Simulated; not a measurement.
## K2TiF6, settings compared

Run with:

```bash
dft run input.yaml --threads 1 --pin off --max-ram 2560MiB --backend cpu --events-out ev --progress --plain --runs-dir out
```

Input:

```yaml
crystal:
  lattice:
    - [5.723162, 0.0, 0.0]
    - [-2.861581, 4.956409, 0.0]
    - [0.0, 0.0, 4.66265]
  atoms:
    - { symbol: F, position: [0.156, 0.844, 0.244] }
    - { symbol: F, position: [0.156, 0.312, 0.244] }
    - { symbol: F, position: [0.688, 0.844, 0.244] }
    - { symbol: F, position: [0.844, 0.156, 0.756] }
    - { symbol: F, position: [0.312, 0.156, 0.756] }
    - { symbol: F, position: [0.844, 0.688, 0.756] }
    - { symbol: Ti, position: [0.0, 0.0, 0.0] }
    - { symbol: K, position: [0.3333, 0.6667, 0.7] }
    - { symbol: K, position: [0.6667, 0.3333, 0.3] }
  symmetry: { tolerance: 0.0003 }
kpoints:
  mp_grid: { grid: [4, 4, 4], shift: [0, 0, 0] }
magnetization:
  spin_polarized: false
scf:
  occupations: { method: gaussian, width: 0.2531 }
hamiltonian:
  pseudopotentials: { kind: paw }
  xc: pbe
total_charge: -2
basis:
  ecutwfc: 420
output:
  forces: true
  stress: true
  eigenvalues: true
  write_density: true
  write_potential: true
  elf: true
  volumetric_format: npy
```

Origin of the cell: a database entry, scaled a little.

Output of this run (shortened):

```
Warning: the atoms were moved onto the symmetric positions of the space group found under crystal.symmetry.tolerance 3.0e-4 (fractional; no operation is sought that the atoms, as they stand i […]
Pseudopotentials: kind: paw
Pseudopotential: F, paw, valence charge 7, recommended cutoff 420 eV (normal), F.paw
Pseudopotential: Ti, paw, valence charge 12, recommended cutoff 420 eV (normal), Ti.paw
Pseudopotential: K, paw, valence charge 9, recommended cutoff 420 eV (normal), K.paw
Functional definition: PBE
  exchange = pbe_x(kappa = kappa, mu = beta*pi^2/3)
  correlation = pbe_c(beta = beta)
Crystal: 9 atoms, lattice volume = 132.262 Å³
Basis set: ecut = 420 eV, 2643 PW (Γ), exchange–correlation on 80×80×64 points (8 copies of the dense FFT grid, shifted against one another)
Bands: 46, of which v1, the nominal top of the filled ones, is band 37 counted from 1 (36 counted from 0)
Symmetry: 12 space group operations
[… 8 lines left out …]
Initial density: superposition of atomic densities (neutral atoms scaled as one to the charged cell's electrons: chi_scale 0, normalization atom), corrected by the library's trained network
Functional: x = pbe(κ = 0.804, μ = 0.219515), c = pbe(β = 0.066725)
SCF iter   1: F=—  HF=-10423.878047 eV  Δρ=9.97e-2  dr2=1.14e1
SCF iter   2: F=—  HF=-10422.615364 eV  Δρ=5.98e-2  dr2=5.38e0  defer=26
SCF iter   3: F=—  HF=-10422.018886 eV  Δρ=4.65e-2  dr2=3.73e0  defer=27
SCF iter   4: F=—  HF=-10421.910517 eV  Δρ=6.05e-2  dr2=3.22e0  defer=27
SCF iter   5: F=—  HF=-10421.338583 eV  Δρ=9.93e-3  dr2=8.80e-2  defer=20
[… 2 lines left out …]
SCF iter   8: F=—  HF=-10421.341358 eV  Δρ=2.96e-4  dr2=1.63e-4  defer=15
SCF iter   9: F=—  HF=-10421.341356 eV  Δρ=5.69e-5  dr2=3.80e-6  defer=15
SCF iter  10: F=—  HF=-10421.341364 eV  Δρ=1.32e-5  dr2=2.01e-7  defer=15
SCF iter  11: F=—  HF=-10421.341365 eV  Δρ=7.39e-6  dr2=1.22e-7
SCF iter  12: F=-10421.341365 eV  HF=-10421.341365 eV  Δρ=1.20e-6  dr2=1.26e-9
SCF 1 converged in 12 iterations: F = -10421.341365 eV  dr2 = 1.26e-9
SCF converged after 12 iterations
Free energy (F): -10421.341365 eV
Harris-Foulkes:  -10421.341365 eV  (|F-HF|=5.71e-10)
Internal energy: -10420.985034 eV  (E = F + TS)
E sigma→0 (E₀):  -10421.163199 eV
Entropy (-TS):   -0.356330 eV (-39.592 meV/atom)
Fermi energy:    10.013236 eV
--- Per-component energies (eV) ---
  E_band       = -598.430751
  E_kinetic    = 2056.512510
  E_local      = -6069.008069  (includes V_loc(G=0)·N_el)
  E_nonlocal   = 482.459425
  E_hartree    = 2327.695819
  E_xc         = -866.038725
  E_vxc        = -1090.848597  (∫ρ·V_xc dr)
  E_paw        = -3820.882813  (= ΣΔE_a)
  E_vpaw       = -632.949139  (= ΣTr[D̂ρ^β])
  E_aug_tail   = 0.012673  (compensation charges beyond the density's cutoff)
  E_ewald      = -4531.735855
  E_smearing   = -0.356330  (= −TS)
  E_deformation_potential = -26.162182  (in the stress; not in F)
  Σ components = -10421.341365   (vs F -10421.341365, Δ=0.00e0)
--- Forces (eV/Å), atoms counted from 1 ---
  atom   1  F      1.717258    -0.991459     0.943000
  atom   2  F      0.000000     1.982919     0.943000
[… 2 lines left out …]
  atom   5  F      1.717258     0.991459    -0.943000
  atom   6  F     -0.000000    -1.982919    -0.943000
  atom   7  Ti    -0.000000     0.000000     0.000000
  atom   8  K      0.000000     0.000000     0.005377
  atom   9  K     -0.000000    -0.000000    -0.005377
  max |Σ_I F_I| component: 1.20e-16 eV/Å
--- Stress (GPa, compression-positive) ---
        2.752840       0.000000       0.000000
        0.000000       2.752840      -0.000000
        0.000000       0.000000       3.702698
  P = ⅓ Tr σ = 3.0695 GPa (30.695 kbar)
```

The same input was run again with these changes:

1. `kpoints.mp_grid.grid` [4, 4, 4] → [3, 3, 3]
2. `scf.occupations.method` gaussian → fermi_dirac; `scf.occupations.width` 0.2531 → 0.01; `kpoints.mp_grid.grid` [4, 4, 4] → [2, 2, 2]; `hamiltonian.hubbard` default → { sites: [{ species: Ti, l: d, u_eff: 2.0 }], double_counting: fll }
3. `kpoints.mp_grid.grid` [4, 4, 4] → [2, 2, 2]; `hamiltonian.pseudopotentials` { kind: paw } → { kind: nc, accuracy: standard }; typed moments: none
4. `kpoints.mp_grid.shift` [0, 0, 0] → [0.5, 0.5, 0.5]

```csv
run,end,SCF iterations,P (GPa),max force component (eV/Å),moment (μB),ΔE(σ→0) (meV/atom)
base,converged,12,–,1.983,–,0
1,converged,11,–,1.996,–,3.05
2,converged,11,–,2.135,–,–
3,converged,12,–,2.122,–,–
4,converged,11,–,1.997,–,-1.08
```

Energies are compared only where functional, datasets, charge and starting cell are the same.

Not properties of the system: run 1 (too coarse or loose: `kpoints.mp_grid.grid` = [3, 3, 3]), run 2 (too coarse or loose: `kpoints.mp_grid.grid` = [2, 2, 2]), run 3 (too coarse or loose: `kpoints.mp_grid.grid` = [2, 2, 2]).

Caveats of the base run: charged cell with a uniform background, whose pressure depends on convention; no moments, though an odd count or open d shells may carry them; the k mesh is coarse if the cell is a metal; wide smearing.

Run 3: the cutoff lies below the datasets' advice.
Run 4: the k mesh keeps only part of the crystal's symmetry.

The base run took 4.1 s on 1 thread of Intel(R) Xeon(R) 6975P-C (Granite Rapids), with other jobs on the host, peak memory 0.47 GiB, from the program's own first density.
